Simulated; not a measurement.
# YbB6 (Pm-3m): band structure with PBEsol

Aim: the band structure of YbB6 with PBEsol.

Everything below comes from runs of the program. Logs are shortened: lines on timing, memory, paths and dates and some standing lists are left out, and cuts for length are marked.

**Experimental background.**

From “Electronic structure of YbB6: Is it a Topological Insulator or not?”, 2015, arxiv:1508.07212, for a bulk crystal of YbB6 at 30 K: band gap 0.32 eV (direct).

The runs below are set against these values where they give the same quantity.

## Step 1: The structure

The structure is cubic, space group Pm-3m (No. 221). The conventional cell has a = 4.144 Å, b = 4.144 Å, c = 4.144 Å, α = 90.00°, β = 90.00°, γ = 90.00°. Yb (site symmetry m-3m) has 24 B at 3.05 Å as nearest neighbours. B (site symmetry 4mm) is surrounded by 5 B at 1.72 Å.

## Step 2: Band structure, PBEsol, collinear spin, ferromagnetic start

input.yaml reads:

```yaml
crystal:
  lattice:
    - [4.1444, 0.0, 0.0]
    - [0.0, 4.1444, 0.0]
    - [0.0, 0.0, 4.1444]
  atoms:
    - { symbol: Yb, position: [0.0, 0.0, 0.0], spin: 1.0 }
    - { symbol: B, position: [0.5, 0.5, 0.793] }
    - { symbol: B, position: [0.5, 0.5, 0.207] }
    - { symbol: B, position: [0.5, 0.793, 0.5] }
    - { symbol: B, position: [0.793, 0.5, 0.5] }
    - { symbol: B, position: [0.5, 0.207, 0.5] }
    - { symbol: B, position: [0.207, 0.5, 0.5] }
hamiltonian:
  xc: pbesol
  pseudopotentials: { kind: paw }
magnetization:
  spin_polarized: true
kpoints:
  mp_grid: { grid: [6, 6, 6] }
  band_path:
    path:
      - [[0.0, 0.0, 0.0], [0.0, 0.5, 0.0], [0.5, 0.5, 0.0], [0.0, 0.0, 0.0], [0.5, 0.5, 0.5], [0.0, 0.5, 0.0]]
      - [[0.5, 0.5, 0.0], [0.5, 0.5, 0.5]]
    npoints: 10
scf:
  occupations: { method: fermi_dirac, width: 0.05 }
  n_extra_bands: 17
output:
  forces: true
  stress: true
  eigenvalues: true
  fatbands: true
```

Potentials or basis: built-in PAW.

Started as:

```bash
$ dft run input.yaml --threads 4 --pin off --max-ram 11264MiB --backend cpu --events-out ev --progress --plain --runs-dir out
```

The program printed:

```text
Warning: where an SCF of this run starts from atoms to list the orders of its open shells, Yb (site 0, from 0) starts with 0.44 μB on its 4f shell and 0.44 μB on its 5d shell, in the place of the 1.00 μB that the deck gives it: its open shells can hold no more by Hund's first rule. To start from spheres of the given moment, type scf.initial_density.shell_occupations: []
Warning: RAYON_NUM_THREADS=4 ignored (pool sized by the plan → 4); use --threads N
Yb: projections on atomic orbitals take those of the free atom [Kr 4d10] 4f14 5s2 5p6 5d0 6s2, of charge +0.00 (hamiltonian.pseudopotentials.projection_atoms); the dataset's partial waves leave at most 1.5e-4 of an orbital's norm unspanned inside its sphere
scf.n_extra_bands = 17 over 21 filled bands (N_el = 42.0): the run solves 38 bands
Engine: dft, aarch64-unknown-linux-gnu
Pseudopotentials: kind: paw
Pseudopotential: Yb, paw, valence charge 24, recommended cutoff 420 eV (normal), Yb.paw
Pseudopotential: B, paw, valence charge 3, recommended cutoff 420 eV (normal), B.paw
Functional definition: PBEsol
  exchange = pbesol_x
  correlation = pbesol_c
Crystal: 7 atoms, lattice volume = 71.184 Å³
Basis set: ecut = 420 eV, 1357 PW (Γ), exchange–correlation on 60×60×60 points (8 copies of the dense FFT grid, shifted against one another)
Bands: 38, of which v1, the nominal top of the filled ones, is band 21 counted from 1 (20 counted from 0)
Symmetry: 48 space group operations
Space group: Pm-3m (ITA 221), of the structure as read, at distance tolerance 4.1e-5 Å
Magnetic group: BNS 221.92 (UNI 1594), of the structure as read, at distance tolerance 4.1e-5 Å
k-points: 20 of 216
Non-local potential: Yb, projectors of the file, l = 0: 3, l = 1: 2, l = 2: 2, l = 3: 3
Non-local potential: B, projectors of the file, l = 0: 2, l = 1: 2, l = 2: 1
PAW form: soft (Blöchl's): semilocal exchange-correlation on the pseudo side does not see the compensation charge
PAW frozen core: Yb, regenerated for the run's functional, and the local potential with it (the file was generated under x = pbe(κ = 0.804, μ = 0.2195149727645171), c = pbe(β = 0.06672455060314922))
PAW frozen core: B, regenerated for the run's functional, and the local potential with it (the file was generated under x = pbe(κ = 0.804, μ = 0.2195149727645171), c = pbe(β = 0.06672455060314922))
PAW one-centre angular grid: Yb, 590 points (default); XC on 64 Gauss nodes
PAW one-centre angular grid: B, 110 points (default); XC on 64 Gauss nodes
Initial density: superposition of atomic densities (chi_scale 0.1, normalization cell)
Starting moments: Σ|m| = 1 μB on 1 of 7 sites
Initial wavefunctions: pseudopotential atomic-orbital guess
Functional: x = pbesol(κ = 0.804, μ = 0.12345679012345678), c = pbesol(β = 0.046)
SCF iter   1: F=—  HF=-14601.239666 eV  |F-HF|=—  |Δ(HF+E_count)|=         —  Δρ=5.47e-2 (↑5.47e-2 ↓4.71e-2)  dr2=1.79e1  dr2_m=6.20e-2  M=0.298 μB ∫|m|=0.336 μB  β_m=0.30  ethr=3.10e-3  ⟨swp⟩=6.1  Hψ=7048  notcnv=0  defer=34
Mixer restart at iter 1: flushing history
preconditioner: auto → Kerker (q_TF=auto, 2.499 Å⁻¹)  [metal: Δε(μ)=0.015 eV  Ē_g=14.274 eV  σ=0.050 eV  W_gap=0.08  n_scr=18 (ndim 8)  ℏωp=27.8 eV  f_vac=0.000  D(μ)=5.21/eV (n_scr^D=56)]
spin=Collinear: Kerker preconditioning applied to the charge; magnetization (m = ρ↑ − ρ↓) channel mixes plain (no charge-response kernel on spin).
SCF iter   2: F=—  HF=-14598.998477 eV  |F-HF|=—  |Δ(HF+E_count)|=    2.24e0  Δρ=4.00e-2 (↑4.00e-2 ↓3.59e-2)  dr2=1.10e1  dr2_m=4.43e-2  M=0.266 μB ∫|m|=0.302 μB  β_m=0.65  ethr=3.10e-3  ⟨swp⟩=3.2  Hψ=2753  notcnv=0  defer=378
SCF iter   3: F=—  HF=-14597.488633 eV  |F-HF|=—  |Δ(HF+E_count)|=    1.51e0  Δρ=3.59e-2 (↑3.59e-2 ↓3.41e-2)  dr2=4.03e0  dr2_m=5.92e-4  M=0.210 μB ∫|m|=0.257 μB  β_m=0.47  ethr=3.10e-3  ⟨swp⟩=4.4  Hψ=3863  notcnv=0  defer=360
SCF iter   4: F=—  HF=-14594.899690 eV  |F-HF|=—  |Δ(HF+E_count)|=    2.59e0  Δρ=9.79e-3 (↑8.53e-3 ↓9.79e-3)  dr2=1.66e-1  dr2_m=6.45e-4  M=0.176 μB ∫|m|=0.216 μB  β_m=0.74  ethr=3.10e-3  ⟨swp⟩=3.8  Hψ=3787  notcnv=0  defer=356
SCF iter   5: F=—  HF=-14595.056364 eV  |F-HF|=—  |Δ(HF+E_count)|=   1.57e-1  Δρ=7.85e-3 (↑2.89e-3 ↓7.85e-3)  dr2=6.68e-2  dr2_m=1.04e-2  M=0.131 μB ∫|m|=0.150 μB  β_m=0.87  ethr=3.96e-4  ⟨swp⟩=2.8  Hψ=2947  notcnv=0  defer=356
SCF iter   6: F=—  HF=-14595.131207 eV  |F-HF|=—  |Δ(HF+E_count)|=   7.48e-2  Δρ=8.16e-3 (↑9.70e-4 ↓8.16e-3)  dr2=5.55e-2  dr2_m=1.17e-2  M=0.043 μB ∫|m|=0.053 μB  β_m=0.93  ethr=1.59e-4  ⟨swp⟩=2.6  Hψ=2940  notcnv=0  defer=356
SCF iter   7: F=—  HF=-14595.148949 eV  |F-HF|=—  |Δ(HF+E_count)|=   1.77e-2  Δρ=1.23e-3 (↑1.23e-3 ↓1.05e-3)  dr2=3.56e-3  dr2_m=1.82e-5  M=-0.002 μB ∫|m|=0.004 μB  β_m=0.87  ethr=1.32e-4  ⟨swp⟩=3.0  Hψ=2971  notcnv=0  defer=356
SCF iter   8: F=—  HF=-14595.149209 eV  |F-HF|=—  |Δ(HF+E_count)|=   2.60e-4  Δρ=9.77e-4 (↑9.77e-4 ↓5.70e-4)  dr2=3.05e-4  dr2_m=3.56e-4  M=-0.005 μB ∫|m|=0.005 μB  β_m=0.94  ethr=8.47e-6  ⟨swp⟩=2.0  Hψ=2720  notcnv=0  defer=356
SCF iter   9: F=—  HF=-14595.149156 eV  |F-HF|=—  |Δ(HF+E_count)|=   5.31e-5  Δρ=6.61e-4 (↑1.81e-4 ↓6.61e-4)  dr2=2.91e-4  dr2_m=9.93e-5  M=0.002 μB ∫|m|=0.003 μB  β_m=0.85  ethr=7.25e-7  ⟨swp⟩=2.0  Hψ=2276  notcnv=0  defer=356
SCF iter  10: F=—  HF=-14595.149146 eV  |F-HF|=—  |Δ(HF+E_count)|=   1.03e-5  Δρ=2.26e-4 (↑1.62e-4 ↓2.26e-4)  dr2=1.29e-5  dr2_m=2.36e-5  M=0.001 μB ∫|m|=0.002 μB  β_m=0.92  ethr=6.94e-7  ⟨swp⟩=2.0  Hψ=2364  notcnv=0  defer=356
SCF iter  11: F=—  HF=-14595.149150 eV  |F-HF|=—  |Δ(HF+E_count)|=   4.73e-6  Δρ=7.53e-5 (↑6.55e-5 ↓7.53e-5)  dr2=2.50e-7  dr2_m=3.20e-6  M=0.000 μB ∫|m|=0.001 μB  β_m=0.96  ethr=3.07e-8  ⟨swp⟩=2.0  Hψ=2362  notcnv=0  defer=356
SCF iter  12: F=—  HF=-14595.149149 eV  |F-HF|=—  |Δ(HF+E_count)|=   9.93e-7  Δρ=4.11e-5 (↑1.55e-5 ↓4.11e-5)  dr2=4.31e-7  dr2_m=5.16e-7  M=-0.000 μB ∫|m|=0.000 μB  β_m=0.94  ethr=5.95e-10  ⟨swp⟩=2.9  Hψ=2722  notcnv=0  defer=356
SCF iter  13: F=—  HF=-14595.149150 eV  |F-HF|=—  |Δ(HF+E_count)|=   8.23e-7  Δρ=9.41e-6 (↑8.57e-7 ↓9.41e-6)  dr2=5.54e-8  dr2_m=1.45e-8  M=-0.000 μB ∫|m|=0.000 μB  β_m=0.97  ethr=5.95e-10  ⟨swp⟩=2.1  Hψ=2403  notcnv=0  defer=356
SCF iter  14: F=-14595.149150 eV  HF=-14595.149150 eV  |F-HF|=6.73e-8  |Δ(HF+E_count)|=   8.76e-8  Δρ=4.73e-6 (↑4.52e-6 ↓4.73e-6)  dr2=5.74e-8  dr2_m=9.33e-12  M=-0.000 μB ∫|m|=0.000 μB  ethr=1.32e-10  ⟨swp⟩=10.8  Hψ=10407  notcnv=0
SCF 1 converged in 14 iterations: F = -14595.149150 eV  dr2 = 5.74e-8
WARN: the starting moments were not kept: the SCF closed with an absolute magnetisation of 5.0e-6 μB, where they sum to 1 μB in size (1 site). That is at most 0.1 of that sum. Measured as dr2_m measures the in/out step, that magnetisation stands 3.9e-11 eV from none, at or under the dr2_threshold of 1.0e-7 eV: it is no larger than a step whose dr2_m would equal this threshold. The system may hold no moment; this SCF shows only that its start led to no more than that. To try another start: raise the starting moments (crystal.atoms[].spin, magnetization.per_species, magnetization.initial_magnetization, or on a non-collinear deck that types none of these the spinor_matrix: blocks that start its atoms; where the total moment is fixed, keep their sum and leave initial_magnetization as it is; typed ones take the place of any that the run laid by itself, positive ones on a crystal's lanthanoids without a Hubbard term where scf.initial_density.shell_occupations: [] is typed) or, if the notice of its spin-set hold's release reads "site moments contracting" or "site moments show no strong build", lengthen the hold (scf.mixing.spin_hold: { on: { confirm: 4 } }). Each may lead to a state that holds a moment. A second SCF, from the converged charge density, with the starting moments and any scf.initial_density.shell_occupations laid on it anew, would have followed, and was not run: the deck does not ask for one (magnetization.retry_lost_moments is false, the default). To let it run, set magnetization.retry_lost_moments: true and run the deck again, where that key's refused combinations let it; where memory then withholds it, that run's warning says so.
NSCF: frozen V_eff on 62 k-points
SCF converged after 14 iterations
Magnetization: -0.0000 μB (21.0000 up, 21.0000 down)
Absolute magnetization: 0.0000 μB (∫|ρ↑−ρ↓|, with the PAW one-centre terms)
Spin contamination: 0.0000 ħ² per cell (⟨S²⟩ above its minimum at these occupations)
Per-site moments (μB) at R_I (Å): [(-4.1703404837584775e-6, 1.2595782100224273), (5.374666195935977e-8, 0.7077599099999998), (5.374666196430043e-8, 0.7077599099999998), (5.37466618181821e-8, 0.7077599099999998), (5.374666198039741e-8, 0.7077599099999998), (5.374666181818213e-8, 0.7077599099999998), (5.3746661980397384e-8, 0.7077599099999998)]
Free energy (F): -14595.149150 eV
Harris-Foulkes:  -14595.149150 eV  (|F-HF|=6.73e-8)
Internal energy: -14595.126957 eV  (E = F + TS)
E sigma→0 (E₀):  -14595.138054 eV
Entropy (-TS):   -0.022193 eV (-3.170 meV/atom)
Fermi energy:    11.100909 eV
--- Per-component energies (eV) ---
  E_band       = 90.909800
  E_kinetic    = 655.342376
  E_local      = -6538.664834  (includes V_loc(G=0)·N_el)
  E_nonlocal   = 624.306758
  E_hartree    = 2842.691473
  E_xc         = -356.662286
  E_vxc        = -434.739290  (∫ρ·V_xc dr)
  E_paw        = -7689.699499  (= ΣΔE_a)
  E_vpaw       = 99.256491  (= ΣTr[D̂ρ^β])
  E_aug_tail   = -0.000016  (compensation charges beyond the density's cutoff)
  E_ewald      = -4133.658389
  E_core_change = 1.217460  (= ΣΔE_core)
  E_smearing   = -0.022193  (= −TS)
  E_closure    = -0.000000  (closes the sum)
  Σ components = -14595.149150   (vs F -14595.149150, Δ=0.00e0)
--- Forces (eV/Å), atoms counted from 1 ---
  atom   1  Yb    -0.00000000     0.00000000     0.00000000
  atom   2  B      0.00000000     0.00000000     1.62232783
  atom   3  B     -0.00000000    -0.00000000    -1.62232783
  atom   4  B      0.00000000     1.62232783     0.00000000
  atom   5  B      1.62232783    -0.00000000     0.00000000
  atom   6  B     -0.00000000    -1.62232783     0.00000000
  atom   7  B     -1.62232783     0.00000000     0.00000000
  max |Σ_I F_I| component: 1.11e-15 eV/Å
--- Stress (GPa, compression-positive) ---
       -2.861041       0.000000      -0.000000
        0.000000      -2.861041       0.000000
       -0.000000       0.000000      -2.861041
  P = ⅓ Tr σ = -2.8610 GPa (-28.610 kbar)
--- Band table (eV; the first three rows and the last of 40) ---
  k-point 0 ↑: bands = ["-40.4663", "-12.8152", "-12.8152", "-12.8152", "-4.2708", "3.3509", "3.7813", "3.7813", "3.7813", "5.3709", "5.3709", "9.8936", "9.8936", "9.8936", "10.6795", "10.6795", "10.6795", "10.7954", "10.8238", "10.8238", "10.8238", "13.6358", "13.6358", "13.6358", "14.2057", "14.2057", "15.7138", "16.4603", "16.4603", "16.4603", "18.0341", "18.0341", "18.0341", "24.2852", "24.2852", "24.2852", "24.6725", "24.6725"]
  k-point 1 ↑: bands = ["-40.4660", "-12.8349", "-12.8131", "-12.8131", "-4.1821", "2.3548", "3.8509", "3.8509", "4.0997", "5.4714", "6.3994", "9.2499", "9.2499", "9.9367", "10.6605", "10.7570", "10.7570", "10.8099", "10.8470", "10.8470", "10.8495", "12.1528", "14.1699", "14.1699", "14.4339", "15.1076", "15.9316", "16.0867", "16.1212", "16.1212", "18.7971", "19.1613", "19.1613", "21.7893", "24.3128", "24.3128", "24.6621", "24.9356"]
  k-point 2 ↑: bands = ["-40.4655", "-12.8739", "-12.8087", "-12.8087", "-3.9874", "1.3305", "4.0070", "4.0070", "4.3387", "5.7015", "8.0116", "8.3771", "8.3771", "10.0146", "10.4930", "10.7768", "10.7934", "10.7934", "10.8705", "10.8705", "10.9915", "11.0486", "14.0202", "14.1293", "14.1293", "15.3925", "15.5566", "17.2570", "17.2570", "17.7277", "19.0255", "19.3582", "20.9563", "20.9563", "24.0897", "24.2092", "24.2092", "24.6353"]
  k-point 19 ↓: bands = ["-40.4630", "-12.8665", "-12.8665", "-12.8665", "-3.4756", "1.9657", "1.9657", "1.9657", "6.2030", "6.2030", "6.2030", "9.4221", "9.4221", "9.4221", "10.7598", "10.7811", "10.7811", "10.7811", "10.7906", "10.7906", "10.7906", "13.7901", "15.6177", "16.7477", "16.7477", "16.7633", "16.7633", "16.7633", "18.8654", "18.8654", "18.8654", "19.0955", "19.0955", "19.0955", "20.1571", "20.1571", "20.1571", "20.3327"]
```

It took 8.7 s on 4 threads of Arm Neoverse V1, shared host; peak memory 0.43 GiB.

What came out:

```
Free energy            : -14595.1492 eV
Pressure               : -2.9 GPa
Largest force          : 1.622 eV/Å
Band gap on the k mesh : none (metal or under the smearing width)
Net moment             : 0.00 μB per cell
Absolute moment        : 0.00 μB per cell
```

Forces on the atoms (eV/Å):
```
Yb   0.000  0.000  0.000
B    0.000  0.000  1.622
B    0.000  0.000 -1.622
B    0.000  1.622  0.000
B    1.622  0.000  0.000
B    0.000 -1.622  0.000
B   -1.622  0.000  0.000
```

Levels at the corners of the path, in eV from the Fermi level:
Spin up:
```
point  band 17  band 18  band 19  band 20  band 21  band 22  band 23  band 24  band 25  band 26
    Γ    -0.42    -0.31    -0.28    -0.28    -0.28     2.53     2.53     2.53     3.10     3.10
    X    -0.30    -0.30    -0.24    -0.22    -0.22    -0.02     2.63     2.83     2.83     3.96
    M    -0.29    -0.29    -0.26    -0.25    -0.25     2.63     2.63     4.13     4.41     4.81
    Γ    -0.42    -0.31    -0.28    -0.28    -0.28     2.53     2.53     2.53     3.10     3.10
    R    -0.32    -0.32    -0.31    -0.31    -0.31     2.69     4.52     5.65     5.65     5.66
    X    -0.30    -0.30    -0.24    -0.22    -0.22    -0.02     2.63     2.83     2.83     3.96
    M    -0.29    -0.29    -0.26    -0.25    -0.25     2.63     2.63     4.13     4.41     4.81
    R    -0.32    -0.32    -0.31    -0.31    -0.31     2.69     4.52     5.65     5.65     5.66
```
Spin down:
```
point  band 18  band 19  band 20  band 21  band 22  band 23  band 24  band 25
    Γ    -0.31    -0.28    -0.28    -0.28     2.53     2.53     2.53     3.10
    X    -0.30    -0.24    -0.22    -0.22    -0.02     2.63     2.83     2.83
    M    -0.29    -0.26    -0.25    -0.25     2.63     2.63     4.13     4.41
    Γ    -0.31    -0.28    -0.28    -0.28     2.53     2.53     2.53     3.10
    R    -0.32    -0.31    -0.31    -0.31     2.69     4.52     5.65     5.65
    X    -0.30    -0.24    -0.22    -0.22    -0.02     2.63     2.83     2.83
    M    -0.29    -0.26    -0.25    -0.25     2.63     2.63     4.13     4.41
    R    -0.32    -0.31    -0.31    -0.31     2.69     4.52     5.65     5.65
```

Caveat: spin-orbit coupling is left out, which moves the levels of the heavy elements; without U or exact exchange the f levels are misplaced, which can shift volumes; the PAW data sets come from PBE, with cores solved anew for the run's functional, which leaves a small shift of forces and pressure; forces of over 1 eV/Å show positions far from the minimum, so gaps and moduli don't describe the material at rest; the starting moments weren't kept.

## Step 3: Comparison with measurements

Step 2. A measured gap of YbB6 is 0.32 eV (direct; 30 K; “Electronic structure of YbB6: Is it a Topological Insulator or not?”, 2015, arxiv:1508.07212); the calculated 0.00 eV misses it by -0.32 eV. Spin-orbit coupling on Yb is left out. The value is that of PBEsol on a finite k mesh, which can miss the band edges, without temperature or zero-point motion. Semilocal functionals fall short of measured gaps as a rule.
